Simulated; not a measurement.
## Two inputs for LiH2N

Cell: an entry of the Crystallography Open Database (COD), its atoms then relaxed with PBE in this cell.

```cif
data_LiH2N
_symmetry_space_group_name_H-M 'I-4'
_symmetry_Int_Tables_number 82
_cell_length_a 5.0431
_cell_length_b 5.0431
_cell_length_c 10.2262
_cell_angle_alpha 90.000
_cell_angle_beta 90.000
_cell_angle_gamma 90.000
loop_
_atom_site_label
_atom_site_type_symbol
_atom_site_symmetry_multiplicity
_atom_site_Wyckoff_symbol
_atom_site_fract_x
_atom_site_fract_y
_atom_site_fract_z
Li1 Li 4 f 0.0000 0.5000 0.9945
Li3 Li 2 a 0.0000 0.0000 0.0000
Li4 Li 2 d 0.5000 0.0000 0.2500
H5 H 8 g 0.0907 0.1605 0.3763
H9 H 8 g 0.2707 0.3797 0.3061
N N 8 g 0.2716 0.2523 0.3846
```

One atom of each set is listed; the run and its k-mesh use a cell of 16 atoms with edges of 6.23, 6.23, 6.23 Å.

Reference run. All values are calculated (DFT, PBE, plane waves and PAW, scalar-relativistic, 420 eV cutoff, Γ-centred 8×8×8 k-points, Fermi–Dirac smearing 0.02 eV), not measured.

(1) The input is changed as follows: `kpoints.mp_grid.grid`: [8, 8, 8] → [3, 3, 3]; `hamiltonian.xc`: pbe → pbesol; `crystal.symmetry`: not typed → {detect: false}. What happens to V_zz (10²¹ V/m²) and η?

Results:

(1) 

| site | V_zz reference | η reference | V_zz changed | η changed |
| --- | --- | --- | --- | --- |
| Li1 | 0.11 | 0.88 | 0.11 | 0.89 |
| Li3 | 0.16 | 0.00 | 0.16 | 0.00 |
| Li4 | -0.10 | 0.00 | -0.099 | 0.00 |
| H5 | 3.71 | 0.10 | 3.75 | 0.09 |
| H9 | 3.65 | 0.11 | 3.68 | 0.10 |
| N | -6.98 | 0.86 | -6.64 | 0.87 |

The largest change of V_zz is on N, from -6.98 to -6.64. In per cent, |V_zz| changes by +1 on H, -5 on N (all sites that start above 0.5). In the changed run the k-mesh is coarser than the standard one, so its values aren't converged ones.

On the reference run: With these PAW files V_zz is typically within 2 to 3 % of all-electron values, but misses above 10 % occur on Li. The entry's hydrogen positions were far off; the other atoms hardly move on relaxation.

Of two timed runs behind this (inputs of 16 atoms), the shorter took 19 s of wall time and the longer 4.9 min, on one thread of Arm Neoverse N1. Launch command: `dft run input.yaml --threads 1 --pin off --max-ram 2560MiB --backend cpu --events-out ev --progress --plain --runs-dir out`. The hosts were shared, and the program was a development build.
